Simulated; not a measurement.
Space group R-3m:H (No. 166). a = 3.167 Å, b = 3.167 Å, c = 16.757 Å, α = 90.00°, β = 90.00°, γ = 120.00°
```tsv
atom	site	symmetry	x	y	z
Sc	3b	-3m	0.6667	0.3333	0.8333
Cu	3a	-3m	0.0000	0.0000	0.0000
O	6c	3m	0.3333	0.6667	0.7734
```

Equation of state of this ScCuO2 structure (not necessarily the ground state), with shape and atoms relaxed at each volume where symmetry leaves them free. Level of theory: DFT LDA, scalar-relativistic, plane waves, PAW.

Cutoff 420 eV; k points 12×12×12 on the computed 4-atom cell (Γ-centred); Gaussian smearing, width 0.02 eV; no spin polarisation.

| V (Å³/atom) | E − E(largest V) (meV/atom) | P (GPa) | gap on mesh (eV) |
| --- | --- | --- | --- |
| 10.676 | 52.84 | 24.91 | 1.94 |
| 11.040 | 5.15 | 17.27 | 2.02 |
| 11.404 | -26.39 | 10.66 | 2.09 |
| 11.768 | -43.97 | 4.94 | 2.14 |
| 12.132 | -49.43 | 0.00 | 2.18 |
| 12.496 | -44.49 | -4.29 | 2.20 |
| 12.860 | -30.51 | -7.96 | 2.22 |
| 13.345 | 0.00 | -12.09 | 2.22 |

Question: Fit a third-order Birch–Murnaghan equation to E(V).

Answer: V0 = 12.13 Å³/atom, B0 = 153 GPa, B0' = 3.8.

The gaps are read on the mesh, which can miss the band edges, so they can be too wide.

Cost: 8 runs of about 8.6 core-minutes in all, on Arm Neoverse V1 (shared hosts).